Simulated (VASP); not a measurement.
Runs of VASP 6.6.1 on LiHg. It takes space group Pm-3m (No. 221, cubic). Conventional cell: a = 3.287 Å, b = 3.287 Å, c = 3.287 Å, α = 90.00°, β = 90.00°, γ = 90.00°. Hg (site symmetry m-3m) is surrounded by 8 Li at 2.85 Å. Around Li (site symmetry m-3m) lie 8 Hg at 2.85 Å. 

| task | potentials or basis | cell | target pressure | monkhorst-Pack mesh | other keys | gap on the mesh (eV) | pressure (GPa) | relaxed volume (Å³/atom) |
| --- | --- | --- | --- | --- | --- | --- | --- | --- |
| relaxation of cell and atoms | VASP PAW PBE potentials, release 64 (Hg, Li_sv) | relaxed to 5 GPa | 5 GPa | - | - | none | 5.0 | - |
| relaxation of cell and atoms | VASP PAW PBE potentials, release 64 (Hg, Li_sv) | relaxed to 30 GPa | 30 GPa | - | - | none | 30.0 | - |
| band structure | VASP PAW PBE potentials, release 64 (Hg_sv_GW, Li_GW) | as given | - | - | - | - | 2.1 | - |
| band structure | VASP PAW PBE potentials, release 64 (Hg_sv_GW, Li_sv_GW) | as given | - | - | - | - | 2.0 | - |
| relaxation of cell and atoms | VASP PAW PBE potentials, release 64 (Hg, Li_sv) | relaxed | - | yes | shifted = yes; ALGO = Damped; TIME = 0.2 | - | 0.0 | 18.59 |
| band structure | VASP PAW PBE potentials, release 64 (Hg, Li_sv) | as given | - | - | - | - | 2.1 | - |
| relaxation of cell and atoms | VASP PAW PBE potentials, release 64 (Hg, Li_sv) | relaxed | - | - | - | none | 0.0 | 18.84 |
| relaxation of cell and atoms | VASP PAW PBE potentials, release 64 (Hg, Li_sv) | relaxed to 2 GPa | 2 GPa | - | - | none | 2.0 | - |
| band structure | VASP PAW PBE potentials, release 54 (Hg, Li_sv) | as given | - | - | - | - | 2.1 | - |
| band structure | VASP PAW PBE potentials, release 54 (Hg, Li) | as given | - | - | - | - | (a) | - |
| relaxation of cell and atoms | VASP PAW PBE potentials, release 64 (Hg, Li_sv) | relaxed to 10 GPa | 10 GPa | - | - | none | 10.0 | - |

Alike in all rows: level PBE; no spin polarisation; k mesh 8 × 8 × 8; cutoff (eV) 600; smearing fermi-dirac 0.05 eV.

**Question.** Estimate the missing entries.

**Answer.** (a) 2.3.

Caveats: the cutoff is under 1.25 times the usual one of these potentials, so pressure, stress and relaxed cells hold a basis-set (Pulay) error (some runs); spin-orbit coupling is left out, which moves the levels of the heavy elements (some runs); the cell is relaxed towards a set pressure, so the enthalpy falls and the energy may rise (some runs); the volume moved by over 15 % at a fixed basis, so the end points are rough (some runs).

A k mesh can miss the band edges, and the runs leave out spin-orbit coupling on Hg.

A gap of «none» marks a metal or a gap under the smearing width.

The runs don't all hold the same shells in valence.

Wall-clock times with 2 atoms in the input: PBE cell relaxation (6 runs), 18 to 87 s each on one MPI rank of Intel Xeon Platinum 8488C (Sapphire Rapids); PBE band structure (5 runs), 55 s to 1.9 min each on one MPI rank of AMD EPYC 7R43 (Zen 3). Launch command: `mpirun -np 1 vasp_std > vasp.out`. This isn't a like-for-like benchmark. The hosts were shared with other jobs, which can slow a run.
